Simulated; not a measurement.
**CaGaSiH: all-electron results**

```
Ca Ga Si H
1.0
     4.09110    0.00000    0.00000
    -2.04555    3.54300    0.00000
     0.00000    0.00000    4.76280
Ca Ga Si H
1 1 1 1
Direct
  0.33333 0.66667 0.00000
  0.00000 0.00000 0.55680
  0.66667 0.33333 0.43370
  0.00000 0.00000 0.92500
```

Atom numbers follow the list: Ca1, Ga2, Si3, H4.

The conventional cell has a = 4.091 Å, b = 4.091 Å, c = 4.763 Å, α = 90.00°, β = 90.00°, γ = 120.00°. Ca (atom 1) has 3 H at 2.39 Å as nearest neighbours. Ga (atom 2) is surrounded by 1 H at 1.75 Å. Around Si (atom 3) lie 3 Ga at 2.43 Å. Around H (atom 4) lie 1 Ga at 1.75 Å.

The cell is COD entry 4124017, as deposited and not checked against the literature; nothing was relaxed.

All numbers are computed: DFT, PBEsol, all-electron LAPW, scalar-relativistic; DFT, PBEsol, PAW with the program's default frozen-core files, scalar-relativistic; DFT, PBEsol, all-electron PAW with datasets made for the crystal, scalar-relativistic.

For LAPW: a Γ-centred 8×8×6 k mesh, Fermi–Dirac smearing of 0.02 eV, basis error target 1 meV/atom, no spin polarisation. PAW takes a cutoff of 420 eV at this cell (files made with PBE, cores remade for this functional). The crystal-made all-electron datasets (AE datasets) take a cutoff of 360 eV at this cell. The runs share mesh, smearing and spin set-up. Values come from LAPW unless marked.

- Bader charges (from the PAW run): Ca1 +1.37, Ga2 +0.03, Si3 -0.84, H4 -0.56 e
- Pressure at this cell: -2.31 GPa
- Field gradients Vzz (crystal-made datasets): Ca1 1.45 (η = 0.00), Ga2 6.13 (η = 0.00), Si3 -1.97 (η = 0.00), H4 0.30 (η = 0.00) in 10²¹ V/m²
- Stress xx, yy, zz (compression positive): -2.34, -2.34, -2.26 GPa
- Band gap: 0.16 eV, indirect from A (0, 0, 0.5) to M (0.5, 0, 0) (so small a gap may close at points that the mesh and path miss)
- Volume per atom: 17.26 Å³

Problem. Predict this quantity. Largest force.

Solution. 0.031 eV/Å on Si3.

Problem. Predict this quantity. Löwdin charges (with 0.29 e of the cell spilling out of the atomic basis, so their sizes and signs hang on that basis).

Solution. Ca1 1.73, Ga2 -0.53, Si3 -0.64, H4 -0.27 e.

Problem. Predict this quantity. Smallest direct gap on the path.

Solution. 1.27 eV.

Timing: 3 timed runs behind this (inputs of 4 atoms) needed 46 s to 1.7 min of wall time each, on one thread of Arm Neoverse V2. Launch command: `dft run input.yaml --threads 1 --pin off --max-ram 4096MiB --backend cpu --events-out ev --progress --plain --runs-dir out`. The hosts were shared, and the program was a development build.
